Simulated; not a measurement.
## Notes on K2NaBP2

```yaml
crystal:
  lattice:
    - [0.00000, 4.98241, 0.00000]
    - [6.25472, -2.49120, 0.00000]
    - [-0.06351, 2.49120, -10.32840]
  atoms:
    - { symbol: B, position: [0.50000, 0.00000, 0.00000] }
    - { symbol: Na, position: [0.29713, 0.46063, 0.86637] }
    - { symbol: Na, position: [0.70287, 0.53937, 0.13363] }
    - { symbol: P, position: [0.46684, 0.30779, 0.37411] }
    - { symbol: P, position: [0.53316, 0.69221, 0.62589] }
    - { symbol: K, position: [0.01732, 0.85470, 0.82006] }
    - { symbol: K, position: [0.98268, 0.14530, 0.17994] }
    - { symbol: B, position: [0.50000, 0.50000, 0.50000] }
    - { symbol: P, position: [0.33593, 0.76023, 0.08837] }
    - { symbol: P, position: [0.66407, 0.23977, 0.91163] }
    - { symbol: K, position: [0.17723, 0.76290, 0.40844] }
    - { symbol: K, position: [0.82277, 0.23710, 0.59156] }
```

Method: PBE, no spin polarisation; PAW, plane waves to 420 eV, 5×5×5 Γ-centred mesh, fermi-dirac occupations (width 0.1 eV), atoms fixed.

Is there a gap, and of what kind?

The gap is 1.86 eV, indirect (the least direct gap found is 1.95 eV).

Which element gives electrons and which takes them?

Bader charges in e: K +0.77, Na +0.79, B -0.91, P -0.73 to -0.69. In the mean Na gives up most and B takes most.

Where is the largest force?

The largest is on P10 (and as large on other atoms): 0.46 eV/Å, components (0.39, 0.00, 0.24). It makes 180° with the line to a nearest neighbour, B1 at 1.76 Å, pointing away from it.

Is it stable against the elements?

-0.41 eV an atom against the elements' usual phases (free molecules for gases, crystals otherwise, with no correction for O₂ or N₂), so it is bound against them; other compounds may still compete. Relaxing would lower it.

Origin: a database entry at a rescaled volume.

Time and hardware: the run behind this (12 atoms in its input) took 3.2 min of wall time on one thread (processor not recorded). The program was a development build.
